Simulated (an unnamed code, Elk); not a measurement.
AlFe: Kohn–Sham core eigenvalues

```xyz
2
Lattice="2.8455 0.0000 0.0000 0.0000 2.8455 0.0000 0.0000 0.0000 2.8455" Properties=species:S:1:pos:R:3 pbc="T T T"
Al    0.0000    0.0000    0.0000
Fe    1.4228    1.4228    1.4228
```

Atoms are numbered in the order listed.

The cell is the one relaxed in the Materials Project (mp-2658), not relaxed further here; entries there can be hypothetical.

Runs of this kind can end on a higher state of the open shell or of the magnetic order, so this needn't be the ground state of the method.

Computed with Elk 11.2.3 with local patches, DFT, PBE, all-electron APW+lo, Dirac cores, scalar-relativistic bands.

The runs use a Γ-centred 10×10×10 k mesh, Fermi–Dirac smearing of 0.0816 eV, R·Kmax = 8 on the mean sphere radius, lmax = 10, spin-polarised from start moments Fe2 up, ending with a cell moment of 0.70 μB; Elk's stock basis has no local orbital for empty d or f shells, so empty levels can lie too high; the unnamed code's LAPW agrees with Elk's plain run of this crystal in finding no gap and within 0.2 μB a magnetic atom in the moment (where the two part, Elk's levels and gaps are left out).

Levels are Kohn–Sham eigenvalues in eV below the Fermi level. Cores are solved by the Dirac equation on point nuclei, without Breit or QED terms; the bands are scalar-relativistic. These are initial-state values: measured binding energies are usually larger (except deep s levels of the heaviest atoms), while splittings and shifts carry over better.

Al1 (sphere radius 2.05 bohr, 11.13 e inside): 1s 1504.68, 2s 102.06
Fe2 (sphere radius 2.23 bohr, 24.90 e inside): 1s 6990.1, 2s 811.93, 2p1/2 699.04, 2p3/2 686.56

Wall-clock times with 2 atoms in the input: unnamed code, 52 s, on one thread (processor not recorded). The unnamed code was a development build.
